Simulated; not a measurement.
**Ca2CuO3**

The computed numbers are results of PBE, scalar-relativistic (collinear spin) in a plane-wave PAW code at 420 eV, Γ-centred 12×12×12 mesh, 0.05 eV Gaussian smearing. The datasets are the program's generated set soft_2.

```
Ca Cu O
1.0
    -1.64492    1.91519    6.08572
     1.64492   -1.91519    6.08572
     1.64492    1.91519   -6.08572
Ca Cu O
2 1 3
Direct
  0.85090 0.35090 0.50000
  0.14910 0.64910 0.50000
  0.50000 0.00000 0.50000
  0.66061 0.16061 0.50000
  0.33939 0.83939 0.50000
  0.00000 0.00000 0.00000
```

The chain of runs began from a cell as deposited in COD, expanded in volume.

Magnetic state: non-magnetic, site spin moments none.

The run above is the reference. The same cell was run again with other input settings; several of them aren't fit for production, so the rows show the settings' effect and aren't properties of the material.

| keys changed | outcome | ΔE (meV/atom) | P (GPa) | gap on the mesh (eV) | cell moment (μB) | largest force component (eV/Å) | SCF iterations | rough core-seconds | new warnings |
| --- | --- | --- | --- | --- | --- | --- | --- | --- | --- |
| none (reference) | converged | 0.0 | 0.0 | metal | 0.00 | 0.001 | – | – | – |
| basis.xc_grid: 1 | converged | 0.0 | 0.0 | metal | 0.00 | 0.002 | 23 | 240 | – |
| hamiltonian.hubbard: {"sites": [{"species": "Cu", "l": "d", "u_eff": 8.0}], "double_counting": "fll"}; scf.occupations.method: "gaussian" → "fermi_dirac"; scf.occupations.width: 0.05 → 0.2 | converged | – | 1.7 | metal | 0.00 | 0.450 | 23 | 230 | filled band counts differ across k points |
| basis.xc_grid: 2 | converged | 0.0 | 0.0 | metal | 0.00 | 0.001 | 23 | 230 | – |
| basis.ecutrho_ratio: 4 → 12 | converged | 0.0 | 0.0 | metal | 0.00 | 0.001 | 23 | 400 | – |

ΔE is the energy with the smearing extrapolated to zero. It is left out where the change alters the Hamiltonian or the spin treatment. The varied runs start from atomic densities (corrected by the program's trained start where that serves), with the default search for lower states unless a row changes it.

(1) What happens with these changes: hamiltonian.hubbard: {"sites": [{"species": "Cu", "l": "d", "u_eff": 3.0}], "double_counting": "fll"}; scf.lower_state_search: "light"?

Answer:

(1) outcome converged, P (GPa) 0.5, gap on the mesh (eV) metal, cell moment (μB) 0.14, largest force component (eV/Å) 0.141, SCF iterations 20, rough core-seconds 200, new warnings filled band counts differ across k points.

1 further run (cut off, refused for memory, with changed atoms or starts, or in doubt) is left out.

Of the reference: The starting moments died out; a magnetic state reached from other starts isn't excluded. No antiparallel order was tried, and in such compounds it can hold moments and open a gap where a parallel start collapses.

Hardware used for the timed run behind this: 4 threads of Arm Neoverse V2. The host was shared with other jobs. The program was a development build.
